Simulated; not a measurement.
Predict the output of the script below (the Python package of the program (0.2.0)).

`k2se.vasp`
```text
K2Se
1.0
   0.00000000    3.83800000    3.83800000
   3.83800000    0.00000000    3.83800000
   3.83800000    3.83800000    0.00000000
K Se
2 1
Direct
   0.25000000    0.25000000    0.25000000
   0.75000000    0.75000000    0.75000000
   0.00000000    0.00000000    0.00000000
```

`mass_k2se.py`
```python
# -*- coding: utf-8 -*-
"""Effective masses of K2Se by finite differences."""

import warnings

import dft
from ase.io import read
import numpy as np

warnings.simplefilter("ignore", dft.DeckWarning)

atoms = read("k2se.vasp", format="vasp")
xtal = dft.Crystal.from_ase(atoms)

model = (
    xtal.calculation()
    .functional("pbesol", dispersion="d3bjatm")
    .basis(47 * dft.Ry)
    .accuracy("medium")  # preset for grids and thresholds
    .kpoints(mesh=(3, 3, 3), shift=0.5)
    .mixing("broyden", preconditioner="none")
    .scf(tolerance=1e-07, extra_bands=12)
    .occupations("fixed")  # no smearing
)
# step 1: where the edges lie on the mesh
res = model.band_table().run()
r = res.report
levels = np.array(r["eigenvalues_ev"])
filled = round(r["n_electrons"] / 2)
edges = {"top filled band": (filled - 1, levels[:, filled - 1].argmax()), "lowest empty band": (filled, levels[:, filled].argmin())}
gap = levels[:, filled].min() - levels[:, filled - 1].max()
print(f"gap on the mesh {gap:.3f} eV")
if gap <= 0.05:
    print("no gap: band-edge masses have no meaning here")
    edges = {}
reciprocal = 2 * np.pi * np.linalg.inv(res.lattice.cell_ang).T
step = 0.04  # 1/A

# m/m_e = (hbar^2/m_e) / (d2E/dk2), with hbar^2/m_e = 7.61996 eV A^2
# a slope that is not zero means that the extremum lies off this mesh point
pairs = [(0, 1), (0, 2), (1, 2)]
moves = [sign * axis for axis in np.eye(3) for sign in (-1, 1)]
moves += [s1 * np.eye(3)[i] + s2 * np.eye(3)[j] for i, j in pairs for s1 in (1, -1) for s2 in (1, -1)]
for name, (band, index) in edges.items():
    together = int(np.sum(np.abs(levels[index] - levels[index, band]) < 2e-3))
    print(name, "at k =", np.round(r["kpoints_frac"][index], 4), f"E = {levels[index, band]:.4f} eV, degeneracy {together}")
    centre = np.array(r["kpoints_frac"][index]) @ reciprocal
    points = [centre] + [centre + step * move for move in moves]
    table = model.band_structure(points, intervals=1, cartesian=True).run().band_structure().channels[0].eigenvalues_ev
    if together > 1:
        level = np.flatnonzero(np.abs(levels[index] - levels[index, band]) < 2e-3)
        along = (table[1, level] + table[2, level] - 2 * table[0, level]) / step ** 2
        print("  degenerate level, no single mass tensor; masses of its branches along x:", np.round(7.61996 / along, 3), "m_e")
        continue
    e = table[:, band]
    hessian = np.diag((e[1:7:2] + e[2:7:2] - 2 * e[0]) / step ** 2)
    for (i, j), (pp, pm, mp, mm) in zip(pairs, e[7:].reshape(3, 4)):
        hessian[i, j] = hessian[j, i] = (pp - pm - mp + mm) / (4 * step ** 2)
    curvatures, axes = np.linalg.eigh(hessian)
    slope = (e[2:7:2] - e[1:7:2]) / (2 * step)
    print("  slope (eV A):", np.round(slope, 3) + 0.0, "" if np.abs(slope).max() < 0.05 else "- no extremum here, so these are local curvatures and no band-edge masses")
    for curvature, axis in zip(curvatures, axes.T):
        print(f"  principal mass {7.61996 / curvature:8.3f} m_e along", np.round(axis, 2) + 0.0)
```

```console
$ python mass_k2se.py
gap on the mesh 2.633 eV
top filled band at k = [ 0.1667 -0.5    -0.5   ] E = 2.6995 eV, degeneracy 1
  slope (eV A): [ 0.104 -0.003 -0.003] - no extremum here, so these are local curvatures and no band-edge masses
  principal mass   -5.219 m_e along [ 0.   -0.71  0.71]
  principal mass   -9.983 m_e along [0.96 0.2  0.2 ]
  principal mass  -57.639 m_e along [-0.29  0.68  0.68]
lowest empty band at k = [0.1667 0.1667 0.1667] E = 5.3324 eV, degeneracy 1
  slope (eV A): [2.345 2.345 2.345] - no extremum here, so these are local curvatures and no band-edge masses
  principal mass    0.983 m_e along [-0.58 -0.58 -0.58]
  principal mass    0.413 m_e along [ 0.46  0.36 -0.81]
  principal mass    0.413 m_e along [ 0.68 -0.73  0.06]
```

Notes:
- The settings weren't tested for convergence.
- Semilocal gaps usually lie well under measured ones.
- Energy and stress may still move on a finer k-point mesh.
- The mesh has less symmetry than the crystal, which the program warned of.
- This mesh misses the zone centre, where many direct gaps lie, so the gap can be several times too large.
- The structure is a deposited one; some such entries were measured under pressure or heat, so a shift against it needn't be the functional's error alone.
- Gaps and levels are Kohn-Sham values on a finite set of k-points, without spin-orbit coupling.
- The masses are finite-difference curvatures at extrema found on a coarse mesh, which needn't be the true band edges; a step that is long against the gap makes them too heavy. Negative values are curvatures of valence bands (the hole mass is their size). Spin-orbit coupling is left out, and light masses scale with the Kohn-Sham gap.
- The script silences the warnings on its input, which a real study should read.
- The whole script took 11 s on 1 thread of Arm Neoverse V1, on a shared host, peak memory 0.5 GiB.

(A comment or docstring line of the script was reworded after the run, the code is as it ran; lines on the test bed's own set-up are left out of the output.)
